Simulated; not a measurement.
# AlGaN2: an axial (c/a) deformation path

The task, for AlGaN2: follow an axial (c/a) deformation at fixed volume.

Method: DFT LDA, scalar-relativistic, plane waves, PAW.

## (1) The starting structure

The structure is trigonal, space group P3m1 (No. 156). The conventional cell has a = 3.119 Å, b = 3.119 Å, c = 5.052 Å, α = 90.00°, β = 90.00°, γ = 120.00°. Around Al (site symmetry 3m) lie 4 N at 1.88 to 1.89 Å. Ga (site symmetry 3m) has 4 N at 1.92 to 1.94 Å as nearest neighbours. N (site symmetry 3m) is surrounded by 3 Al at 1.89 Å and 1 Ga at 1.94 Å. Around N (site symmetry 3m) lie 1 Al at 1.88 Å and 3 Ga at 1.92 Å.

Structure file:

```
CELL_PARAMETERS angstrom
3.11940 0.00000 0.00000
-1.55970 2.70148 0.00000
0.00000 0.00000 5.05209
ATOMIC_POSITIONS crystal
Al 0.00000 0.00000 0.99952
Ga 0.66667 0.33333 0.49720
N 0.66667 0.33333 0.11284
N 0.00000 0.00000 0.62684
```

It goes back to an entry of the Materials Project, which need not be the stable form.

It is the result of an earlier relaxation at this level (volume 10.64 Å³/atom; gap on the mesh: 3.09 eV).

## (2) Zero of the scan

The input, input.yaml:

```yaml
crystal:
  lattice:
    - [3.1194020563, 0.0, 0.0]
    - [-1.5597010281, 2.7014814254, 0.0]
    - [0.0, 0.0, 5.0520926586]
  atoms:
    - { symbol: Al, position: [0.0, 0.0, 0.9995151838] }
    - { symbol: Ga, position: [0.6666666667, 0.3333333333, 0.4972036934] }
    - { symbol: "N", position: [0.6666666667, 0.3333333333, 0.112842996] }
    - { symbol: "N", position: [0.0, 0.0, 0.6268381368] }
basis:
  ecutwfc: 420
kpoints:
  mp_grid: { grid: [12, 12, 6] }
hamiltonian:
  xc: lda
scf:
  occupations: { method: gaussian, width: 0.05 }
output:
  forces: true
  stress: true
  eigenvalues: true
```

The run is started by

```sh
> dft run input.yaml --threads 1 --pin off --max-ram 2560MiB --backend cpu --events-out ev --progress --plain --runs-dir out
```

Standard output, shortened:

```text
Warning: RAYON_NUM_THREADS=1 ignored (pool sized by the plan → 1); use --threads N
[...]
Pseudopotentials: kind: paw
Pseudopotential: Al, paw, valence charge 3, recommended cutoff 420 eV (normal), Al.paw
Pseudopotential: Ga, paw, valence charge 13, recommended cutoff 420 eV (normal), Ga.paw
Pseudopotential: N, paw, valence charge 5, recommended cutoff 420 eV (normal), N.paw
Functional definition: SPW92
[...]
Crystal: 4 atoms, lattice volume = 42.574 Å³
Basis set: ecut = 420 eV, 833 PW (Γ)
Bands: 17, of which v1, the nominal top of the filled ones, is band 13 counted from 1 (12 counted from 0)
Symmetry: 6 space group operations
Space group: P3m1 (ITA 156), of the structure as read, at distance tolerance 3.5e-5 Å
k-points: 100 of 864 (time reversal used)
[...]
SCF iter   1: F=—  HF=-4971.940886 eV  |F-HF|=—  |Δ(HF+E_count)|=         —  Δρ=1.18e-2  dr2=6.18e-2  ethr=1.77e-3  ⟨swp⟩=5.1  Hψ=8459  notcnv=0
[...]
SCF iter   6: F=-4971.921872 eV  HF=-4971.921873 eV  |F-HF|=7.82e-8  |Δ(HF+E_count)|=   5.45e-8  Δρ=9.97e-6  dr2=8.46e-8  ethr=3.85e-10  ⟨swp⟩=5.4  Hψ=8147  notcnv=0
[...]
SCF converged after 6 iterations
Free energy (F): -4971.921872 eV
[...]
E sigma→0 (E₀):  -4971.921872 eV
Fermi energy:    10.092219 eV
[...]
--- Forces (eV/Å), atoms counted from 1 ---
  atom   1  Al    -0.00000000     0.00000000     0.00007197
  atom   2  Ga     0.00000000     0.00000000    -0.00031965
  atom   3  N      0.00000000     0.00000000     0.00116164
  atom   4  N     -0.00000000     0.00000000    -0.00107380
[...]
--- Stress (GPa, compression-positive) ---
       -0.025463       0.000000       0.000000
        0.000000      -0.025463       0.000000
        0.000000       0.000000       0.044443
  P = ⅓ Tr σ = -0.0022 GPa (-0.022 kbar)
--- Band table (eV; the first three rows and the last of 100) ---
  k-point 0: bands = ["-7.1761", "-5.8783", "-4.7563", "-4.7563", "-4.4627", "-4.4627", "-3.5452", "1.7551", "7.4119", "7.4119", "8.4364", "8.5483", "8.5483", "11.6355", "14.1875", "18.3147", "19.0866"]
[...]
```

Wall time 16 s (1 thread of AMD EPYC (Zen 3), shared host); peak memory 0.39 GiB.

The reference gives a free energy of -4971.9219 eV, pressure 0.00 GPa, largest force 0.001 eV/Å and gap on the mesh 3.09 eV.

## (3) Next: an axial (c/a) deformation path

At fixed volume and fractional coordinates, lengths along (0.000, 0.000, 1.000) are scaled against those across it; ρ is that ratio over its starting value.

## (4) Point ρ = 0.850

input.yaml, as its differences from that of step 2:

```diff
@@ -2,5 +2,5 @@
   lattice:
-    - [3.1194020563, 0.0, 0.0]
-    - [-1.5597010281, 2.7014814254, 0.0]
-    - [0.0, 0.0, 5.0520926586]
+    - [3.2930504094, 0.0, 0.0]
+    - [-1.6465252047, 2.8518653105, 0.0]
+    - [0.0, 0.0, 4.5333291999]
   atoms:
```

The run is started by

```sh
> dft run input.yaml --threads 1 --pin off --max-ram 2560MiB --backend cpu --events-out ev --progress --plain --runs-dir out
```

Standard output, shortened:

```text
Warning: RAYON_NUM_THREADS=1 ignored (pool sized by the plan → 1); use --threads N
[...]
[... 5 set-up lines as earlier in the session ...]
[...]
Crystal: 4 atoms, lattice volume = 42.574 Å³
Basis set: ecut = 420 eV, 867 PW (Γ)
Bands: 17, of which v1, the nominal top of the filled ones, is band 13 counted from 1 (12 counted from 0)
[... 2 set-up lines as earlier in the session ...]
k-points: 100 of 864 (time reversal used)
[...]
SCF iter   1: F=—  HF=-4970.878563 eV  |F-HF|=—  |Δ(HF+E_count)|=         —  Δρ=1.08e-2  dr2=4.69e-2  ethr=1.77e-3  ⟨swp⟩=5.2  Hψ=8576  notcnv=0
[...]
SCF iter   6: F=-4970.863641 eV  HF=-4970.863641 eV  |F-HF|=1.04e-8  |Δ(HF+E_count)|=   5.41e-8  Δρ=6.73e-6  dr2=1.35e-8  ethr=3.85e-10  ⟨swp⟩=5.0  Hψ=7877  notcnv=0
[...]
SCF converged after 6 iterations
Free energy (F): -4970.863641 eV
[...]
E sigma→0 (E₀):  -4970.863641 eV
Fermi energy:    10.030885 eV
[...]
--- Forces (eV/Å), atoms counted from 1 ---
  atom   1  Al     0.00000000    -0.00000000     3.53102169
  atom   2  Ga     0.00000000     0.00000000     3.45359815
  atom   3  N     -0.00000000     0.00000000    -3.30973931
  atom   4  N     -0.00000000     0.00000000    -3.67485533
[...]
--- Stress (GPa, compression-positive) ---
      -17.862746      -0.000000       0.000000
        0.000000     -17.862746       0.000000
        0.000000       0.000000      58.434304
  P = ⅓ Tr σ = 7.5696 GPa (75.696 kbar)
--- Band table (eV; the first three rows and the last of 100) ---
  k-point 0: bands = ["-7.2870", "-5.9182", "-4.7345", "-4.7345", "-4.5474", "-4.5474", "-2.8172", "2.2388", "6.7542", "6.7542", "8.3602", "8.3602", "8.6164", "11.4432", "12.8247", "17.7695", "17.7695"]
[...]
```

Wall time 17 s (1 thread of AMD EPYC (Zen 3), shared host); peak memory 0.39 GiB.

## (5) ρ = 1.200

input.yaml, as its differences from that of step 4:

```diff
@@ -2,5 +2,5 @@
   lattice:
-    - [3.2930504094, 0.0, 0.0]
-    - [-1.6465252047, 2.8518653105, 0.0]
-    - [0.0, 0.0, 4.5333291999]
+    - [2.9354697236, 0.0, 0.0]
+    - [-1.4677348618, 2.5421913527, 0.0]
+    - [0.0, 0.0, 5.7050414556]
   atoms:
```

The run is started by

```sh
> dft run input.yaml --threads 1 --pin off --max-ram 2560MiB --backend cpu --events-out ev --progress --plain --runs-dir out
```

Standard output, shortened:

```text
Warning: RAYON_NUM_THREADS=1 ignored (pool sized by the plan → 1); use --threads N
[...]
[... 5 set-up lines as earlier in the session ...]
[...]
Crystal: 4 atoms, lattice volume = 42.574 Å³
Basis set: ecut = 420 eV, 835 PW (Γ)
Bands: 17, of which v1, the nominal top of the filled ones, is band 13 counted from 1 (12 counted from 0)
[... 2 set-up lines as earlier in the session ...]
k-points: 100 of 864 (time reversal used)
[...]
SCF iter   1: F=—  HF=-4970.815087 eV  |F-HF|=—  |Δ(HF+E_count)|=         —  Δρ=1.15e-2  dr2=5.82e-2  ethr=1.77e-3  ⟨swp⟩=5.5  Hψ=8782  notcnv=0
[...]
SCF iter   7: F=-4970.797169 eV  HF=-4970.797169 eV  |F-HF|=2.25e-9  |Δ(HF+E_count)|=   1.34e-7  Δρ=4.63e-6  dr2=5.56e-9  ethr=3.85e-10  ⟨swp⟩=5.2  Hψ=7618  notcnv=0
[...]
SCF converged after 7 iterations
Free energy (F): -4970.797169 eV
[...]
E sigma→0 (E₀):  -4970.797169 eV
Fermi energy:    9.760583 eV
[...]
--- Forces (eV/Å), atoms counted from 1 ---
  atom   1  Al     0.00000000     0.00000000    -0.74717212
  atom   2  Ga    -0.00000000    -0.00000000    -0.94350519
  atom   3  N      0.00000000     0.00000000     0.69545971
  atom   4  N      0.00000000     0.00000000     0.99525392
[...]
--- Stress (GPa, compression-positive) ---
       31.443429       0.000000       0.000000
        0.000000      31.443429      -0.000000
        0.000000      -0.000000     -35.337642
  P = ⅓ Tr σ = 9.1831 GPa (91.831 kbar)
--- Band table (eV; the first three rows and the last of 100) ---
  k-point 0: bands = ["-7.4332", "-6.1311", "-4.9526", "-4.9526", "-4.5661", "-4.5661", "-4.2355", "1.4438", "7.6616", "8.0817", "8.0817", "9.0081", "9.0081", "10.5119", "15.8006", "17.2753", "18.7221"]
[...]
```

It took 18 s on 1 thread of AMD EPYC (Zen 3), shared host; peak memory 0.38 GiB.

## (6) ρ = 0.920

input.yaml, as its differences from that of step 5:

```diff
@@ -2,5 +2,5 @@
   lattice:
-    - [2.9354697236, 0.0, 0.0]
-    - [-1.4677348618, 2.5421913527, 0.0]
-    - [0.0, 0.0, 5.7050414556]
+    - [3.2073184189, 0.0, 0.0]
+    - [-1.6036592094, 2.7776192288, 0.0]
+    - [0.0, 0.0, 4.7789210822]
   atoms:
```

The run is started by

```sh
> dft run input.yaml --threads 1 --pin off --max-ram 2560MiB --backend cpu --events-out ev --progress --plain --runs-dir out
```

Standard output, shortened:

```text
[...]
SCF converged after 6 iterations
Free energy (F): -4971.653300 eV
[...]
E sigma→0 (E₀):  -4971.653300 eV
Fermi energy:    10.099728 eV
[...]
--- Forces (eV/Å), atoms counted from 1 ---
  atom   1  Al     0.00000000     0.00000000     1.34128999
  atom   2  Ga     0.00000000    -0.00000000     1.32848007
  atom   3  N      0.00000000     0.00000000    -1.25129851
  atom   4  N      0.00000000     0.00000000    -1.41859829
[...]
--- Stress (GPa, compression-positive) ---
      -10.600974      -0.000000      -0.000000
       -0.000000     -10.600974      -0.000000
       -0.000000      -0.000000      26.435280
  P = ⅓ Tr σ = 1.7444 GPa (17.444 kbar)
--- Band table (eV; the first three rows and the last of 100) ---
  k-point 0: bands = ["-7.1863", "-5.8683", "-4.7247", "-4.7247", "-4.4822", "-4.4822", "-3.1781", "1.9713", "7.0877", "7.0877", "8.4289", "8.4289", "8.5994", "11.6000", "13.4363", "18.3668", "18.3668"]
[...]
```

It took 16 s on 1 thread of AMD EPYC (Zen 3), shared host; peak memory 0.39 GiB.

## (7) At ρ = 1.100

input.yaml, as its differences from that of step 6:

```diff
@@ -2,5 +2,5 @@
   lattice:
-    - [3.2073184189, 0.0, 0.0]
-    - [-1.6036592094, 2.7776192288, 0.0]
-    - [0.0, 0.0, 4.7789210822]
+    - [3.0218561896, 0.0, 0.0]
+    - [-1.5109280948, 2.6170042268, 0.0]
+    - [0.0, 0.0, 5.3835212374]
   atoms:
```

The run is started by

```sh
> dft run input.yaml --threads 1 --pin off --max-ram 2560MiB --backend cpu --events-out ev --progress --plain --runs-dir out
```

Standard output, shortened:

```text
[...]
SCF converged after 6 iterations
Free energy (F): -4971.602391 eV
[...]
E sigma→0 (E₀):  -4971.602391 eV
Fermi energy:    10.024761 eV
[...]
--- Forces (eV/Å), atoms counted from 1 ---
  atom   1  Al    -0.00000000     0.00000000    -0.66982455
  atom   2  Ga    -0.00000000    -0.00000000    -0.73639572
  atom   3  N      0.00000000     0.00000000     0.62435038
  atom   4  N      0.00000000     0.00000000     0.78188363
[...]
--- Stress (GPa, compression-positive) ---
       15.172551       0.000000      -0.000000
        0.000000      15.172551       0.000000
       -0.000000       0.000000     -21.885933
  P = ⅓ Tr σ = 2.8197 GPa (28.197 kbar)
--- Band table (eV; the first three rows and the last of 100) ---
  k-point 0: bands = ["-7.2665", "-5.9754", "-4.8384", "-4.8384", "-4.4932", "-4.4932", "-3.9260", "1.5725", "7.7602", "7.7602", "8.0899", "8.7558", "8.7558", "11.2930", "15.0962", "17.7226", "19.1079"]
[...]
```

Wall time 16 s (1 thread of AMD EPYC (Zen 3), shared host); peak memory 0.39 GiB.

## (8) At ρ = 0.960

input.yaml, as its differences from that of step 7:

```diff
@@ -2,5 +2,5 @@
   lattice:
-    - [3.0218561896, 0.0, 0.0]
-    - [-1.5109280948, 2.6170042268, 0.0]
-    - [0.0, 0.0, 5.3835212374]
+    - [3.162138902, 0.0, 0.0]
+    - [-1.581069451, 2.7384926194, 0.0]
+    - [0.0, 0.0, 4.916455688]
   atoms:
```

The run is started by

```sh
> dft run input.yaml --threads 1 --pin off --max-ram 2560MiB --backend cpu --events-out ev --progress --plain --runs-dir out
```

Standard output, shortened:

```text
[...]
SCF converged after 6 iterations
Free energy (F): -4971.858598 eV
[...]
E sigma→0 (E₀):  -4971.858598 eV
Fermi energy:    10.089114 eV
[...]
--- Forces (eV/Å), atoms counted from 1 ---
  atom   1  Al     0.00000000    -0.00000000     0.55099941
  atom   2  Ga     0.00000000     0.00000000     0.55270841
  atom   3  N      0.00000000    -0.00000000    -0.51251090
  atom   4  N      0.00000000    -0.00000000    -0.59136098
[...]
--- Stress (GPa, compression-positive) ---
       -5.549781       0.000000       0.000000
        0.000000      -5.549781       0.000000
        0.000000       0.000000      12.064681
  P = ⅓ Tr σ = 0.3217 GPa (3.217 kbar)
--- Band table (eV; the first three rows and the last of 100) ---
  k-point 0: bands = ["-7.1699", "-5.8646", "-4.7358", "-4.7358", "-4.4664", "-4.4664", "-3.3685", "1.8531", "7.2575", "7.2575", "8.4836", "8.4836", "8.5338", "11.6444", "13.8098", "18.5617", "18.7236"]
[...]
```

It took 16 s on 1 thread of AMD EPYC (Zen 3), shared host; peak memory 0.38 GiB.

## (9) ρ = 1.050

input.yaml, as its differences from that of step 8:

```diff
@@ -2,5 +2,5 @@
   lattice:
-    - [3.162138902, 0.0, 0.0]
-    - [-1.581069451, 2.7384926194, 0.0]
-    - [0.0, 0.0, 4.916455688]
+    - [3.0690803203, 0.0, 0.0]
+    - [-1.5345401601, 2.6579015236, 0.0]
+    - [0.0, 0.0, 5.2191226936]
   atoms:
```

The run is started by

```sh
> dft run input.yaml --threads 1 --pin off --max-ram 2560MiB --backend cpu --events-out ev --progress --plain --runs-dir out
```

Standard output, shortened:

```text
Warning: RAYON_NUM_THREADS=1 ignored (pool sized by the plan → 1); use --threads N
[...]
[... 5 set-up lines as earlier in the session ...]
[...]
Crystal: 4 atoms, lattice volume = 42.574 Å³
Basis set: ecut = 420 eV, 845 PW (Γ)
Bands: 17, of which v1, the nominal top of the filled ones, is band 13 counted from 1 (12 counted from 0)
[... 2 set-up lines as earlier in the session ...]
k-points: 100 of 864 (time reversal used)
[...]
SCF iter   1: F=—  HF=-4971.855732 eV  |F-HF|=—  |Δ(HF+E_count)|=         —  Δρ=1.18e-2  dr2=6.27e-2  ethr=1.77e-3  ⟨swp⟩=5.3  Hψ=8548  notcnv=0
[...]
SCF iter   6: F=-4971.836597 eV  HF=-4971.836597 eV  |F-HF|=6.17e-8  |Δ(HF+E_count)|=   4.24e-8  Δρ=8.70e-6  dr2=6.24e-8  ethr=3.85e-10  ⟨swp⟩=5.3  Hψ=8064  notcnv=0
[...]
SCF converged after 6 iterations
Free energy (F): -4971.836597 eV
[...]
E sigma→0 (E₀):  -4971.836597 eV
Fermi energy:    10.085583 eV
[...]
--- Forces (eV/Å), atoms counted from 1 ---
  atom   1  Al    -0.00000000     0.00000000    -0.43663644
  atom   2  Ga    -0.00000000    -0.00000000    -0.46066423
  atom   3  N      0.00000000     0.00000000     0.40783106
  atom   4  N      0.00000000     0.00000000     0.48935880
[...]
--- Stress (GPa, compression-positive) ---
        7.378497      -0.000000      -0.000000
       -0.000000       7.378497      -0.000000
       -0.000000      -0.000000     -12.195546
  P = ⅓ Tr σ = 0.8538 GPa (8.538 kbar)
--- Band table (eV; the first three rows and the last of 100) ---
  k-point 0: bands = ["-7.2097", "-5.9171", "-4.7927", "-4.7927", "-4.4719", "-4.4719", "-3.7461", "1.6547", "7.5917", "7.5917", "8.2771", "8.6445", "8.6445", "11.5260", "14.6529", "18.0091", "19.5463"]
[...]
```

Wall time 16 s (1 thread of AMD EPYC (Zen 3), shared host); peak memory 0.39 GiB.

## (10) At ρ = 0.800

input.yaml, as its differences from that of step 9:

```diff
@@ -2,5 +2,5 @@
   lattice:
-    - [3.0690803203, 0.0, 0.0]
-    - [-1.5345401601, 2.6579015236, 0.0]
-    - [0.0, 0.0, 5.2191226936]
+    - [3.3602740011, 0.0, 0.0]
+    - [-1.6801370005, 2.9100826487, 0.0]
+    - [0.0, 0.0, 4.3537614724]
   atoms:
```

The run is started by

```sh
> dft run input.yaml --threads 1 --pin off --max-ram 2560MiB --backend cpu --events-out ev --progress --plain --runs-dir out
```

Standard output, shortened:

```text
[...]
SCF converged after 6 iterations
Free energy (F): -4969.870088 eV
[...]
E sigma→0 (E₀):  -4969.870088 eV
Fermi energy:    9.945552 eV
[...]
--- Forces (eV/Å), atoms counted from 1 ---
  atom   1  Al    -0.00000000     0.00000000     5.98928522
  atom   2  Ga     0.00000000    -0.00000000     5.83750049
  atom   3  N      0.00000000    -0.00000000    -5.63745161
  atom   4  N     -0.00000000    -0.00000000    -6.18924926
[...]
--- Stress (GPa, compression-positive) ---
      -21.337704       0.000000      -0.000000
        0.000000     -21.337704      -0.000000
       -0.000000      -0.000000      87.801822
  P = ⅓ Tr σ = 15.0421 GPa (150.421 kbar)
--- Band table (eV; the first three rows and the last of 100) ---
  k-point 0: bands = ["-7.4382", "-5.9847", "-4.7723", "-4.7723", "-4.6337", "-4.6337", "-2.5471", "2.4872", "6.4789", "6.4789", "8.3259", "8.3259", "8.5408", "11.2957", "12.4590", "17.3751", "17.3751"]
[...]
```

Wall time 14 s (1 thread of AMD EPYC (Zen 3), shared host); peak memory 0.39 GiB.

## (11) Point ρ = 1.300

input.yaml, as its differences from that of step 10:

```diff
@@ -2,5 +2,5 @@
   lattice:
-    - [3.3602740011, 0.0, 0.0]
-    - [-1.6801370005, 2.9100826487, 0.0]
-    - [0.0, 0.0, 4.3537614724]
+    - [2.8581843484, 0.0, 0.0]
+    - [-1.4290921742, 2.4752602544, 0.0]
+    - [0.0, 0.0, 6.0177416933]
   atoms:
```

The run is started by

```sh
> dft run input.yaml --threads 1 --pin off --max-ram 2560MiB --backend cpu --events-out ev --progress --plain --runs-dir out
```

Standard output, shortened:

```text
Warning: RAYON_NUM_THREADS=1 ignored (pool sized by the plan → 1); use --threads N
[...]
[... 5 set-up lines as earlier in the session ...]
[...]
Crystal: 4 atoms, lattice volume = 42.574 Å³
Basis set: ecut = 420 eV, 813 PW (Γ)
Bands: 17, of which v1, the nominal top of the filled ones, is band 13 counted from 1 (12 counted from 0)
[... 2 set-up lines as earlier in the session ...]
k-points: 100 of 864 (time reversal used)
[...]
SCF iter   1: F=—  HF=-4969.695003 eV  |F-HF|=—  |Δ(HF+E_count)|=         —  Δρ=1.14e-2  dr2=5.86e-2  ethr=1.77e-3  ⟨swp⟩=5.4  Hψ=8783  notcnv=0
[...]
SCF converged after 7 iterations
Free energy (F): -4969.676450 eV
[...]
E sigma→0 (E₀):  -4969.676450 eV
Entropy (-TS):   -0.000000 eV (-0.000 meV/atom)
Fermi energy:    9.417012 eV
[...]
--- Forces (eV/Å), atoms counted from 1 ---
  atom   1  Al     0.00000000     0.00000000    -0.54159986
  atom   2  Ga     0.00000000    -0.00000000    -0.90439530
  atom   3  N      0.00000000     0.00000000     0.49976323
  atom   4  N     -0.00000000    -0.00000000     0.94628557
[...]
--- Stress (GPa, compression-positive) ---
       47.981692       0.000000      -0.000000
        0.000000      47.981692      -0.000000
       -0.000000      -0.000000     -42.751240
  P = ⅓ Tr σ = 17.7374 GPa (177.374 kbar)
--- Band table (eV; the first three rows and the last of 100) ---
  k-point 0: bands = ["-7.6493", "-6.3096", "-5.0868", "-5.0868", "-4.6673", "-4.6673", "-4.5009", "1.3392", "7.1941", "8.4047", "8.4047", "9.2861", "9.2861", "9.5331", "15.7950", "17.3655", "18.9707"]
[...]
```

It took 17 s on 1 thread of AMD EPYC (Zen 3), shared host; peak memory 0.39 GiB.

## (12) All points together

The scan, with free energies counted from the undisturbed cell:

```csv
ρ,ΔE (meV/atom),pressure (GPa),gap on the mesh (eV),space group
0.800,512.9,15.0,2.70,P3m1
0.850,264.6,7.6,2.83,P3m1
0.920,67.1,1.7,3.00,P3m1
0.960,15.8,0.3,3.11,P3m1
1.000,0.0,0.0,3.09,P3m1
1.050,21.3,0.9,2.88,P3m1
1.100,79.9,2.8,2.54,P3m1
1.200,281.2,9.2,1.50,P3m1
1.300,561.4,17.7,0.25,P3m1
```

## (13) Outcome

| quantity | value |
| --- | --- |
| highest point | 561.4 meV/atom at ρ = 1.300 |

In words: The undisturbed cell stays the lowest of the sampled points. No sampled point inside the path is a dip, apart from those named. The gap on the mesh stays between 0.25 and 3.11 eV.
